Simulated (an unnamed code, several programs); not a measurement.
A 10-atom cell of K₃GaF₆ started from a crystallographic database, relaxed with r2SCAN in the unnamed code (plane waves, PAW): the symmetry is Fm-3m (No. 225, cubic); a = 8.694 Å in the conventional setting, 16.43 Å³ an atom. K has 12 F at 3.09 Å; K has 6 F at 2.46 Å; Ga has 6 F at 1.89 Å; F has 1 Ga at 1.89 Å and 5 K at 2.46–3.09 Å. The cell was then scaled with its shape and fractional coordinates held, which makes it stiffer than a relaxed compression. No spin polarisation and no zero-point or thermal motion.

```tsv
V (Å³/atom)	E (meV/atom)
15.443	13.19
16.428	0.00
16.921	2.65
17.414	10.20
```

(1) Pass a cubic E = c₀ + c₁u + c₂u² + c₃u³, with u = V − 16.552 Å³, through these points.

(2) Where is the minimum, and what bulk modulus follows?

(3) Predict the energy and the pressure at the withheld volume, 15.935 Å³.

Results:

(1) c₀ = 0.15, c₁ = +2.686, c₂ = 11.550, c₃ = -1.3276 (meV and Å³).

(2) dE/du = 0 at u = -0.114, so V₀ = 16.44 Å³. B = V₀ d²E/dV² = 16.44 × (2c₂ + 6c₃u) = 16.44 × 24.008 = 395 meV/Å³, and 1 meV/Å³ is 0.16022 GPa: 63 GPa. A third-order Birch-Murnaghan fit to all five points gives 16.44 Å³ and 63 GPa.

(3) With u = -0.617: E ≈ 3.20 meV and P = −dE/dV ≈ +2.10 GPa. The run gives 3.17 meV and, from its stress, +2.08 GPa.

Cost: 5 of the runs behind this (r2SCAN single point; inputs of 10 atoms) took 2 to 2.5 s of wall time each (median 2.2 s), on 2 threads of AMD EPYC 9R45 (Zen 5). Launch command: `dft run input.yaml --threads 2 --pin off --max-ram 3686MiB --backend cpu --events-out ev --progress --plain --runs-dir out`. The hosts were shared, and the unnamed code was a development build.
